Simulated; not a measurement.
# MoH2Cl2O3 — ⁹⁷Mo nuclear quadrupole resonance

Cell: a computed structure from the Materials Project (it need not be an observed phase), atoms as given.

Space group Pmn2_1 (No. 31); a = 9.2640, b = 3.9299, c = 7.8900 Å.

```
site  Wyckoff  site symmetry       x       y       z
   H       4b              1  0.5849  0.8428  0.4526
  Mo       2a            m..  0.5000  0.6618  0.7949
  Cl       4b              1  0.7464  0.7499  0.7362
 O11       2a            m..  0.5000  0.7243  0.4956
 O13       2a            m..  0.5000  0.6996  0.0098
 O15       2a            m..  0.5000  0.2149  0.7648
```

One atom of each set is listed.

Method: Kohn–Sham DFT, r2SCAN, plane waves and PAW, scalar-relativistic, 500 eV cutoff, Γ-centred 3×6×3 k-points, Fermi–Dirac smearing 0.02 eV.

⁹⁷Mo: I = 5/2, Q = 255.0 mb (year-2017 value). Static lattice, zero field.

(1) Predict the zero-field ⁹⁷Mo lines of each site.

(2) And for Mo-95 (I = 5/2, Q = -22.00 mb) on Mo?

Results:

(1) For I = 5/2 and η = 0 the lines are 3|C_Q|/20 and twice that; η pulls their ratio below 2. At large η the states mix, and weaker lines appear at sums of the main ones; lines under 5 % of the strongest are left out.

| site | atoms | V_zz (10²¹ V/m²) | C_Q (MHz) | η | line frequencies (MHz) |
| --- | --- | --- | --- | --- | --- |
| Mo | 2 | -6.62 | -40.8 | 0.98 | 10.6, 10.8, 21.5 |

(2) C_Q scales with Q to 3.52 MHz, with lines at 0.917, 0.935, 1.85 MHz.

At this cell the principal stresses reach 5 GPa in size with r2SCAN, which can matter for small gradients. The largest force is 1.8 eV/Å, so the atoms aren't at the calculated equilibrium and relaxing them would move these values. Without spin–orbit coupling (the program notes it for Mo) the gradients can shift by some per cent, and by up to a factor of two, as the program warns.

Hardware: 1 thread of Arm Neoverse V2 (aarch64; 8 cores open to the job, memory cap 2.5 GiB, no GPU), a shared host with a load of 0.4 a core. Wall time 82 s, CPU time 82 s, peak memory 1 GiB.
